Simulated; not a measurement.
**Two states of VF2**

```
CELL_PARAMETERS angstrom
4.76403 0.00000 0.00000
0.00000 4.76403 0.00000
0.00000 0.00000 3.20875
ATOMIC_POSITIONS crystal
F 0.30500 0.30500 0.00000
F 0.19500 0.80500 0.50000
F 0.69500 0.69500 0.00000
F 0.80500 0.19500 0.50000
V 0.00000 0.00000 0.00000
V 0.50000 0.50000 0.50000
```

The numbers come from plane-wave PAW DFT: PBE, with U_eff = 5.26 eV on V d (all-electron-ortho-atomic projectors), 420 eV, 4×4×6 Γ-centred k points, fermi-dirac occupations (width 0.0153 eV). Nothing was relaxed.

State A: V5 along (-0.27, -0.96, 0.04), V6 along (-0.27, -0.96, 0.04) (spinors with spin-orbit coupling). State B: V5 along (0.00, 0.00, 1.00), V6 along (0.00, 0.00, -1.00) (spinors with spin-orbit coupling).

Question: Compare the two self-consistent states.

Answer: State B is lower by 1.1 meV an atom at zero smearing.

| state | free energy (meV/atom) | largest moment in a small sphere (μB) | net moment (μB/cell) | gap on mesh (eV) | pressure (GPa) | largest force (eV/Å) |
| --- | --- | --- | --- | --- | --- | --- |
| A | 1.1 | 2.46 | 6.00 | 2.99 | 11.9 | 0.07 |
| B | 0.0 | 2.45 | 0.00 | 3.98 | 11.8 | 0.06 |

Origin: a database entry at a rescaled volume. Caveats: atoms or cell far from equilibrium; the SCF threshold is loose for a stress.

Timing: of two timed runs behind this (inputs of 6 atoms), the shorter took 3.3 min of wall time and the longer 3.9 min, on 2 threads (processor not recorded). The program was a development build.
